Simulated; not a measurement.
**An input for HgS**

We look at HgS: a measured crystal structure (space group F-43m), with 2 atoms per cell. Source: COD entry 9008848; it may be a high-temperature, high-pressure or metastable form.

All numbers below come from DFT, PBE, PAW, plane waves, scalar-relativistic in a development build ahead of 0.2.0.

```yaml
crystal:
  lattice:
    - [0.0, 2.92585, 2.92585]
    - [2.92585, 0.0, 2.92585]
    - [2.92585, 2.92585, 0.0]
  atoms:
    - { symbol: Hg, position: [0.0, 0.0, 0.0] }
    - { symbol: S, position: [0.75, 0.75, 0.75] }
hamiltonian:
  xc: pbe
  pseudopotentials: { kind: paw }
basis:
  ecutwfc: 420
kpoints:
  mp_grid: { grid: [6, 6, 6] }
scf:
  occupations: { method: fermi_dirac, width: 0.05 }
  lower_state_search: "off"
  mixing: { betta: 0.3 }
output:
  forces: true
  stress: true
```

Command:
```sh
dft run input.yaml --threads 2 --pin off --max-ram 5120MiB --backend cpu --events-out ev --progress --plain --runs-dir out
```

Machine: 2 threads of Arm Neoverse V1, on a shared host.

Q: Does the program run this input?

A: No, it refuses it: YAML parse error: error: line 19 column 13: unknown field `betta`, expected one of algorithm, preconditioner, beta, beta_mag, beta_mag_transverse, tau, ndim, q_tf, eps_inf, rho_ref, vacuum_switching, restart, globalisation, spin_hold, negative_modes [...]

Q: What has to change?

A: The fault: misspelt key scf.mixing.betta. The key is scf.mixing.beta. Without it the same cell converges in 6 iterations, with no gap on the k-mesh.
